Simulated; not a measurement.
Al2O3: a faulty run and its cure

Someone meant to compute Al2O3 with PBE, plane waves and PAW and wrote this input.

```yaml
crystal:
  lattice:
    - [2.3988000139, 1.3849478338, 4.4627087]
    - [-2.3988000139, 1.3849478338, 4.4627087]
    - [0.0, -2.7698956675, 4.4627087]
  atoms:
    - { symbol: Al, position: [0.0, 0.0, 0.0] }
    - { symbol: Al, position: [0.5, 0.5, 0.5] }
    - { symbol: Al, position: [0.69319815, 0.69319815, 0.69319815] }
    - { symbol: Al, position: [0.30680185, 0.30680185, 0.30680185] }
    - { symbol: O, position: [0.39603771, 0.10797252, 0.72036147] }
    - { symbol: O, position: [0.89202748, 0.27963853, 0.60396229] }
    - { symbol: O, position: [0.27963853, 0.60396229, 0.89202748] }
    - { symbol: O, position: [0.72036147, 0.39603771, 0.10797252] }
    - { symbol: O, position: [0.10797252, 0.72036147, 0.39603771] }
    - { symbol: O, position: [0.60396229, 0.89202748, 0.27963853] }
basis:
  ecutwfc: 420
kpoints:
  mp_grid: { grid: [6, 6, 6] }
hamiltonian:
  xc: gga
scf:
  occupations: { method: gaussian, width: 0.02 }
output:
  forces: true
  stress: true
  eigenvalues: true
```

Command:

```bash
dft run input.yaml --threads 2 --pin off --max-ram 5120MiB --backend cpu --events-out ev --progress --plain --runs-dir out
```

The program printed:

```text
Error: YAML parse error: error: line 22 column 7: hamiltonian.xc: unknown variant `gga`, expected one of `lda`, `lda-pw`, `pw92`, `pbe`, `pbesol`, `rpbe`, `revpbe`, `blyp`, `pbe0`, `revpbe0`, `b3lyp`, `b3lyp5`, `hse06`, `wpbeh`, `hiss`, `lc_wpbe`, `cam_b3lyp`, `hf`, `r2scan`, `r2scanh`, `r2scan0`, `r2scan50`
  --> <input>:22:7
   |
20 |   mp_grid: { grid: [6, 6, 6] }
21 | hamiltonian:
22 |   xc: gga
   |       ^ hamiltonian.xc: unknown variant `gga`, expected one of `lda`, `lda-pw`, `pw92`, `pbe`, `pbesol`, `rpbe`, `revpbe`, `blyp`, `pbe0`, `revpbe0`, `b3lyp`, `b3lyp5`, `hse06`, `wpbeh`, `hiss`, `lc_wpbe`, `cam_b3lyp`, `hf`, `r2scan`, `r2scanh`, `r2scan0`, `r2scan50`
23 | scf:
24 |   occupations: { method: gaussian, width: 0.02 }
   |
```

Question: Which fault does the input hold?
A. A cutoff meant in rydberg typed as eV
B. A relaxation cut at too few steps
C. Plain mixing at a large step in a long cell
D. A functional's name that the program doesn't know
E. A smearing wider than the gap allows

Answer: D. The name isn't in the program's list. The cure is a listed name.

Fix:

```diff
 hamiltonian:
-  xc: gga
+  xc: pbe
```

Result of the mended run: a pressure of 8.02 GPa, a gap on the mesh of 6.07 eV.

The mended run took 7.8 s on 2 threads of Intel(R) Xeon(R) Processor @ 2.50GHz (Skylake/Cascade Lake) (shared host), peak memory 0.43 GiB.

This form isn't the usual stable structure of the compound.